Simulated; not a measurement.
# How the functional moves the response of RbBr (Pm-3m) (r²SCAN, PBEsol)

```
Rb Br
1.0
     4.12608    0.00000    0.00000
     0.00000    4.12608    0.00000
     0.00000    0.00000    4.12608
Rb Br
1 1
Direct
  0.00000 0.00000 0.00000
  0.50000 0.50000 0.50000
```

This cell (35.12 Å³ an atom) was relaxed by PAW under r²SCAN, and each functional gets its own cell relaxed so. Quantity: Kohn-Sham band edges (generalised Kohn-Sham for r²SCAN; the gap between refined extrema, the direct gap on the fine mesh). The structure is a database entry and needn't be the stable phase.

Runs: (1) r²SCAN, all-electron LAPW, scalar-relativistic; k mesh 6×6×6, fixed occupations, basis error target 1 meV/atom. (2) PBEsol, all-electron LAPW, scalar-relativistic; k mesh 6×6×6, fixed occupations, basis error target 1 meV/atom.

Under r²SCAN: gap = 4.83 eV, least direct gap = 4.98 eV, electron conductivity mass = 0.328 mₑ, ε∞ without local fields (PAW) = 2.93.

Which way does PBEsol move the volume, and by how much?

a = 4.070 Å, 33.71 Å³ an atom: 4.0 % smaller.

What does PBEsol give for these quantities?

```
                     quantity    r²SCAN    PBEsol  change
                          gap   4.83 eV   4.04 eV   -16 %
             least direct gap   4.98 eV   4.20 eV   -16 %
   electron conductivity mass  0.328 mₑ  0.303 mₑ    -8 %
ε∞ without local fields (PAW)      2.93      3.31   +13 %
```

Limits of these numbers: no spin-orbit coupling on heavy atoms; semilocal gaps are low, and light masses and ε∞ follow the gap.

Cost: 6 timed runs behind this (inputs of 2 atoms) needed 6.7 to 68 s of wall time each (median 33 s), on one thread of Arm Neoverse V2. For example: PBEsol band structure (2 runs), 25 to 41 s each; r2SCAN band structure (2 runs), 59 to 68 s each. Launch command: `dft run input.yaml --threads 1 --pin off --max-ram 3072MiB --backend cpu --events-out ev --progress --plain --runs-dir out`. This isn't a like-for-like benchmark. The hosts were shared with other jobs. The program was a development build.
